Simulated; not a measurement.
GaN: moving N off its site

GaN, P6_3mc, a = 3.218 Å, c = 5.243 Å. The program: PBE, PAW, 420 eV, Γ-centred 12×12×6 mesh on 4 atoms, Gaussian smearing 0.05 eV; no spin polarisation.

```
CELL_PARAMETERS angstrom
3.21843 0.00000 0.00000
-1.60921 2.78724 0.00000
0.00000 0.00000 5.24303
ATOMIC_POSITIONS crystal
Ga 0.33333 0.66667 0.99913
Ga 0.66667 0.33333 0.49913
N 0.33333 0.66667 0.37587
N 0.66667 0.33333 0.87587
```

Atom 3 (N) moves by x along the unit vector (-0.818, -0.472, 0.329), with its periodic images; all else is held. y is the free energy of the cell over the start, F the force along the path summed over the moved atoms.

| x (Å) | y (meV) | F (eV/Å) |
| --- | --- | --- |
| -0.300 | 363.0 | 1.85 |
| -0.240 | 255.2 | 1.73 |
| -0.180 | 157.5 | 1.51 |
| -0.120 | 76.8 | 1.16 |
| -0.060 | 21.1 | 0.67 |
| 0.000 | 0.0 | 0.00 |
| 0.120 | 111.4 | -2.03 |
| 0.180 | 275.9 | -3.51 |
| 0.240 | ? | ? |
| 0.300 | 934.5 | -7.82 |

**Question.** Fit y = c2 x² + c3 x³ + c4 x⁴ to the energies of the other rows, give the force constant, and predict energy and force of the missing row.

**Answer.** Least squares on the rows shown. y = 6430.0 x² + 10546 x³ + 8681.1 x⁴. The force constant is 2 c2 = 12.9 eV/Å² (for all images moving together, not for a lone atom). The force −dy/dx at the missing row is -5.39 eV/Å (computed -5.40). At x = 0.240 the fit asked for gives 545.0 meV. The run gave 541.0 meV, so the fit is 4.0 meV too high, a small miss on the scale of the series.

The well is strongly asymmetric: at 0.300 Å the energy cost is 934.5 meV on the positive side but only 363.0 meV on the negative. The geometry explains this. Positive x drives N almost straight at one of its Ga neighbours, so a single bond takes most of the compression, and the short-range repulsion between overlapping closed shells rises steeply. Negative x stretches that bond and moves N towards the face spanned by its other three Ga neighbours, where the compression is shared and oblique to the bonds. The positive cubic term expresses this imbalance. The restoring force on the negative side grows ever more slowly but keeps its sign, so there is no sign of a second minimum within the range sampled. The curvature should not be converted into a single phonon frequency, since displacing one of the two N sublattices against a fixed remainder mixes several zone-centre modes.

Run times: 9 of the runs behind this (PBE single point; inputs of 4 atoms) took 2.7 to 14 s of wall time each (median 10 s), on 1 to 2 threads of Arm Neoverse V2 or Intel Xeon 6975P-C (Granite Rapids). Launch command of the longest: `dft run input.yaml --threads 1 --pin off --max-ram 2560MiB --backend cpu --events-out ev --progress --plain --runs-dir out`. The hosts were shared with other jobs. The program was a development build.
